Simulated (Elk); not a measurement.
Density of states of BeS

```
Be S
1.0
     0.00000    2.43515    2.43515
     2.43515    0.00000    2.43515
     2.43515    2.43515    0.00000
Be S
1 1
Direct
  0.00000 0.00000 0.00000
  0.25000 0.25000 0.25000
```

The cell is the one relaxed in the Materials Project (mp-422), not relaxed further here; entries there can be hypothetical.

These are results of Elk 11.2.3 with local patches, DFT, PBE, all-electron APW+lo, Dirac cores, scalar-relativistic bands, not measurements.

Settings: a Γ-centred 10×10×10 k mesh, Fermi–Dirac smearing of 0.0136 eV, R·Kmax = 8 on the mean sphere radius, lmax = 10, no spin polarisation; local orbitals for empty d or f shells were added to the species files; no run of a second program bears this one out, and levels, gaps and moments can depend on Elk's basis and start.

States per eV and cell, averaged over 0.4 eV, from -13.0 to 6.9 eV, with energies (bin centres) from the valence-band top; empty bins are left out. The partial columns, the largest 3 alone, are parts inside the muffin-tin spheres by angular momentum, or the part between the spheres (interstitial), summed over atoms of an element.

| E (eV) | total | interstitial | S p | S s |
| --- | --- | --- | --- | --- |
| -12.9 | 0.45 | 0.16 | 0.00 | 0.26 |
| -12.5 | 0.73 | 0.25 | 0.00 | 0.45 |
| -12.1 | 1.36 | 0.43 | 0.00 | 0.88 |
| -11.7 | 1.77 | 0.52 | 0.00 | 1.19 |
| -11.3 | 0.60 | 0.17 | 0.00 | 0.41 |
| -5.6 | 0.17 | 0.09 | 0.06 | 0.00 |
| -5.2 | 0.58 | 0.31 | 0.20 | 0.01 |
| -4.8 | 1.55 | 0.81 | 0.56 | 0.02 |
| -4.4 | 1.38 | 0.71 | 0.50 | 0.03 |
| -4.0 | 0.56 | 0.28 | 0.21 | 0.02 |
| -3.6 | 0.87 | 0.43 | 0.35 | 0.02 |
| -3.3 | 1.04 | 0.49 | 0.43 | 0.01 |
| -2.9 | 1.24 | 0.57 | 0.53 | 0.01 |
| -2.5 | 1.60 | 0.72 | 0.72 | 0.01 |
| -2.1 | 1.64 | 0.70 | 0.77 | 0.01 |
| -1.7 | 1.60 | 0.66 | 0.79 | 0.01 |
| -1.3 | 1.52 | 0.59 | 0.78 | 0.00 |
| -0.9 | 1.07 | 0.40 | 0.58 | 0.00 |
| -0.6 | 0.56 | 0.20 | 0.32 | 0.00 |
| -0.2 | 0.19 | 0.06 | 0.11 | 0.00 |
| 0.2 | 0.01 | 0.00 | 0.01 | 0.00 |
| 3.3 | 0.03 | 0.02 | 0.00 | 0.00 |
| 3.7 | 0.12 | 0.09 | 0.00 | 0.01 |
| 4.1 | 0.24 | 0.17 | 0.01 | 0.01 |
| 4.5 | 0.37 | 0.25 | 0.02 | 0.02 |
| 4.8 | 0.56 | 0.37 | 0.03 | 0.02 |
| 5.2 | 0.98 | 0.63 | 0.04 | 0.04 |
| 5.6 | 1.95 | 1.21 | 0.09 | 0.10 |
| 6.0 | 1.42 | 0.87 | 0.08 | 0.06 |
| 6.4 | 1.03 | 0.60 | 0.08 | 0.02 |
| 6.8 | 2.02 | 1.16 | 0.17 | 0.05 |

Q: Which of the resolved shells contributes most in the top eV of the valence band?

A: S p, with 56 % of all states there; Be p follows with 6 %.

Cost: the Elk run behind this (2 atoms in its input) took 2.4 min of wall time on one thread of Arm Neoverse N1. Launch command: `OMP_NUM_THREADS=1 elk`. The host was shared, so the time is rough.
